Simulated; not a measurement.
**From barrier to diffusion: B in AlP**

The calculation used DFT PBEsol, scalar-relativistic, plane waves, PAW. Run with 420 eV cutoff, 2×2×2 k-mesh, shifted by half a step, Gaussian smearing of 0.02 eV, no spin polarisation.

Host crystal, relaxed:

```yaml
crystal:
  lattice:
    - [0.00000, 2.73556, 2.73556]
    - [2.73556, 0.00000, 2.73556]
    - [2.73556, 2.73556, 0.00000]
  atoms:
    - { symbol: Al, position: [0.00000, 0.00000, 0.00000] }
    - { symbol: P, position: [0.75000, 0.75000, 0.75000] }
```

In a supercell of 32 host sites with charge +1, interstitial B hops to an equivalent place, moving 1.38 Å. Climbing-image nudged elastic band at fixed cell; the order of the saddle wasn't checked, and the small cell leaves errors of about a tenth of an eV. Both ends share most of their nearest neighbours, so the atom only shifts within one site or cage, and diffusion needs further steps that weren't computed.

| image | path (Å) | E − E(0) (eV) |
| --- | --- | --- |
| 0 | 0.00 | 0.000 |
| 1 | 0.59 | 0.087 |
| 2 | 1.17 | 0.176 |
| 3 | 1.76 | 0.087 |
| 4 | 2.35 | 0.000 |

**Question.** What are the barriers forward and back, and what attempt frequency does the shape suggest?

**Answer.** Forward 0.18 eV, back 0.18 eV, the ends being level. For a sinusoidal profile E_b sin²(πx/l), with the B atom alone moving, ν = (1/l)√(E_b/2m) = 6.4×10¹² s⁻¹, within an order of magnitude of the customary 10¹³ s⁻¹; a true prefactor needs the vibrations at the minimum and at the saddle.

**Question.** With ν = 10¹³ s⁻¹, give the forward jump rate along this one path, the wait 1/k for that jump, the diffusivity D ≈ l²k and the distance √(Dt) covered in an hour at 300, 600 and 1000 K, taking the host as solid throughout.

**Answer.** k = ν exp(−E_b/k_BT):
```tsv
T (K)	k (1/s)	wait (s)	D (cm²/s)	√(Dt) in 1 h (nm)
300	1.1×10¹⁰	9.1×10⁻¹¹	2.1×10⁻⁶	8.7×10⁵
600	3.3×10¹¹	3.0×10⁻¹²	6.3×10⁻⁵	4.8×10⁶
1000	1.3×10¹²	7.7×10⁻¹³	2.5×10⁻⁴	9.4×10⁶
```

D = l²k holds for six equivalent jumps in three dimensions (z l²k/6) and is a scale otherwise. Long-range transport needs a connected net of such jumps, and traps slow it. D is that of an interstitial already there. An error of 0.1 eV in the barrier changes k by a factor of 48 at 300 K and 3.2 at 1000 K.

Cost: 1 run of about 6.3 core-minutes, on Intel Xeon Platinum 8259CL (Skylake/Cascade Lake) (shared hosts).